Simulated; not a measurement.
Relax this structure to zero stress and force, keeping its symmetry:

```yaml
crystal:
  lattice:
    - [6.75716, 0.00000, 0.00000]
    - [-3.37858, 5.85187, 0.00000]
    - [0.00000, 0.00000, 3.96181]
  atoms:
    - { symbol: Sc, position: [0.00000, 0.57715, 0.00000] }
    - { symbol: Sc, position: [0.42285, 0.42285, 0.00000] }
    - { symbol: Sc, position: [0.57715, 0.00000, 0.00000] }
    - { symbol: Ge, position: [0.33333, 0.66667, 0.50000] }
    - { symbol: Ge, position: [0.66667, 0.33333, 0.50000] }
    - { symbol: Ge, position: [0.00000, 0.00000, 0.00000] }
    - { symbol: Pd, position: [0.00000, 0.24897, 0.50000] }
    - { symbol: Pd, position: [0.75103, 0.75103, 0.50000] }
    - { symbol: Pd, position: [0.24897, 0.00000, 0.50000] }
```

Computed with DFT PBE+D3(BJ), scalar-relativistic, plane waves, PAW.

Plane waves to 420 eV, a k mesh through Γ of 6×6×10 on the computed 9-atom cell and Gaussian smearing (0.10 eV); no spin polarisation.

Q: What does it relax to?

A: The volume goes down by 0.66 Å³/atom to 16.75 Å³/atom, and the energy falls by 10.1 meV/atom. Final structure:
```cif
data_structure
_symmetry_space_group_name_H-M 'P-62m'
_symmetry_Int_Tables_number 189
_cell_length_a 6.6716
_cell_length_b 6.6716
_cell_length_c 3.9099
_cell_angle_alpha 90.000
_cell_angle_beta 90.000
_cell_angle_gamma 120.000
_cell_volume 150.72
loop_
_atom_site_label
_atom_site_type_symbol
_atom_site_symmetry_multiplicity
_atom_site_Wyckoff_symbol
_atom_site_fract_x
_atom_site_fract_y
_atom_site_fract_z
_atom_site_occupancy
Sc1 Sc 3 f 0.00000 0.57732 0.00000 1
Ge1 Ge 2 d 0.33333 0.66667 0.50000 1
Ge2 Ge 1 a 0.00000 0.00000 0.00000 1
Pd1 Pd 3 g 0.00000 0.24912 0.50000 1
```

Course of the relaxation (steps run on the plane waves of an earlier cell, and the basis is chosen afresh near the end, so energy and pressure can step there; trial steps that raised the energy were taken back; energies are free energies):

```
step E − E_final (meV/atom) largest force component (eV/Å) P (GPa) V (Å³/atom)
   1                    10.1                           0.008    -4.72        17.41
   2                     7.1                           0.040     4.58        16.22
   3                    -0.2                           0.011    -0.30        16.78
   4                    -0.2                           0.003    -0.02        16.75
   5                     0.0                           0.003    -0.01        16.75
```

Cost: 1 run of about 4.9 core-minutes, on Arm Neoverse V2 (shared hosts).